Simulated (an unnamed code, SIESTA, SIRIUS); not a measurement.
## CaCl2: programs and potentials compared

```
Ca Cl
1.0
     6.24000    0.00000    0.00000
     0.00000    6.43000    0.00000
     0.00000    0.00000    4.20000
Ca Cl
2 4
Direct
  0.50000 0.50000 0.50000
  0.00000 0.00000 0.00000
  0.22500 0.82500 0.50000
  0.77500 0.17500 0.50000
  0.72500 0.67500 0.00000
  0.27500 0.32500 0.00000
```

Alike in all runs: task band structure; functional LDA; k mesh 5 × 4 × 6; occupations fermi-dirac, width 0.05 eV; no spin polarisation; no spin-orbit coupling. LDA stands for any of its common fits. Pressure is positive in compression and, in plane waves, holds the error of the finite cutoff. Gaps are the smaller of the mesh's and the band path's.

| program and potentials | plane-wave cutoff (eV) | notes | band gap (eV) | pressure (GPa) | largest force (eV/Å) |
| --- | --- | --- | --- | --- | --- |
| SIESTA, files PseudoDojo sr-lda-0.4.1-standard, DZP (energy shift 0.003 Ry; two zetas on semicore shells; d shell added on Ca) | - | atomic basis | 5.05 | -2.77 | 0.244 |
| SIRIUS, all-electron FP-LAPW, apw+lo standard | - | - | 5.11 | - | 0.216 |
| unnamed code, all-electron LAPW, scalar-relativistic | - | - | 5.11 | -2.73 | 0.216 |

Force on atom 3 (Cl), eV/Å:

| program and potentials | x | y | z |
| --- | --- | --- | --- |
| SIESTA, files PseudoDojo sr-lda-0.4.1-standard, DZP (energy shift 0.003 Ry; two zetas on semicore shells; d shell added on Ca) | -0.181 | 0.163 | 0.000 |
| SIRIUS, all-electron FP-LAPW, apw+lo standard | -0.175 | 0.127 | 0.000 |
| unnamed code, all-electron LAPW, scalar-relativistic | -0.174 | 0.127 | 0.000 |

The band gap spans 5.05 (SIESTA, files PseudoDojo sr-lda-0.4.1-standard, DZP (energy shift 0.003 Ry; two zetas on semicore shells; d shell added on Ca)) to 5.11 eV (SIRIUS, all-electron FP-LAPW, apw+lo standard), with all-electron results at 5.11. The pressure spans -2.77 (SIESTA, files PseudoDojo sr-lda-0.4.1-standard, DZP (energy shift 0.003 Ry; two zetas on semicore shells; d shell added on Ca)) to -2.73 GPa (unnamed code, all-electron LAPW, scalar-relativistic), with all-electron results at -2.73. Rows in atomic bases carry the error of their basis and grid, which can be large.

The functional is the same throughout but for its coding, so the spread measures potentials, basis and numerics; runs on potential files found faulty are left out.

Wall time with 6 atoms in the input: LDA band structure in the unnamed code, 7.8 s on 4 threads of Intel Xeon 6975P-C (Granite Rapids). Time covers all that its run computed. The hosts were shared, and the unnamed code was a development build.
